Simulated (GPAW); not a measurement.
PrO in GPAW: convergence with density grid spacing (A)

Crystal: PrO.

```
Pr O
1.0
     0.00000    2.53937    2.53937
     2.53937    0.00000    2.53937
     2.53937    2.53937    0.00000
Pr O
1 1
Direct
  0.00000 0.00000 0.00000
  0.50000 0.50000 0.50000
```

The cell comes from a database or a generator and needn't be the stable form of this composition.

```yaml
Program: GPAW 26.7.0
Task: convergence study
Functional: PBE
Potentials_or_basis: GPAW PAW data sets (gpaw-data 1.2.1)
Cutoff: 800 eV
Basis: pw
Grid_spacing: 0.2 Å
k_mesh: 7 × 7 × 7
Occupations: fermi-dirac, width 0.05 eV
Spin: collinear spin, ferromagnetic start
Starting_moments: "[2.0, 0.0] μB"
```


Hardware: 1 thread of Arm Neoverse V1 (shared host).

The values tried are 0.24, 0.2, 0.17, 0.15, 0.13, 0.11, 0.09, loosest first. From which on does the energy stay within 1 meV/atom of the tightest run that finished?

From 0.17 on.

```tsv
density grid spacing (A)	energy less the tightest run, at zero smearing (meV/atom)	pressure (GPa)	SCF cycles	CPU time (s)	peak memory (GiB)
0.24	refused	-	-	-	-
0.2	-6.64	-4.64	17	42	0.18
0.17	-0.17	-4.73	17	62	0.21
0.15	-0.17	-4.73	17	61	0.21
0.13	-0.08	-4.74	17	85	0.24
0.11	-0.02	-4.74	17	150	0.31
0.09	0.00	-4.74	17	190	0.38
```

Against the tightest run, the pressure stays within 0.1 GPa from 0.2 on. The tightest run that finished is the yardstick and may itself not be fully converged.

Caveat, for the tightest run too: one-centre terms of the f shell are cut off; the magnetic or orbital state may not be the lowest. The state reached can hang on the start; a lower one may exist.
